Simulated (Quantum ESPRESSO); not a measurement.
## MoRu under changes of volume

One of the cells (14.910 Å³/atom); the others are scaled copies at fixed shape and fractional positions:

```
Ru Mo
1.0
     2.77741    0.00000    0.00000
    -1.38871    2.40531    0.00000
     0.00000    0.00000    4.46371
Ru Mo
1 1
Direct
  0.33333 0.66667 0.50000
  0.66667 0.33333 0.00000
```

The cell comes from a database or a generator and needn't be the stable form of this composition.

```yaml
Program: Quantum ESPRESSO 7.5
Functional: PBE
Potentials_or_basis: SSSP 1.3 efficiency PBE
Cutoff: 816 eV
Density_cutoff: 3265 eV
k_mesh: 11 × 11 × 6
Occupations: fermi-dirac, width 0.05 eV
Spin: no spin polarisation
```

```tsv
volume (Å³/atom)	energy over the lowest point (meV/atom)	pressure (GPa)
14.015	?	?
14.314	11.85	9.2
14.612	0.42	3.0
14.910	0.00	-2.6
15.208	9.44	-7.6
15.506	27.74	-12.1
15.805	53.94	-16.1
```

What does the run at 14.015 Å³/atom give?

Energy over the lowest point 35.60 meV/atom; pressure 16.2 GPa.

Worked out: A Birch-Murnaghan fit of order 3 (a polynomial in V^(-2/3)) to the other rows has its minimum at 14.77 Å³/atom with B0 = V·E''(V) = 277 GPa and B' = 4.6 at fixed shape and positions, which overstates the stiffness. It gives 35.77 meV/atom at 14.015 Å³/atom, against the run's 35.60, and -dE/dV = 16.4 GPa, against 16.2.

Energies are extrapolated to zero smearing.

Time and hardware: 7 timed runs behind this (PBE single point; inputs of 2 atoms) took 24 to 41 s of wall time each (median 27 s), on one thread of Arm Neoverse V1. Launch command: `OMP_NUM_THREADS=1 pw.x -in pw.in > pw.out`. The hosts were shared, so the times are rough.
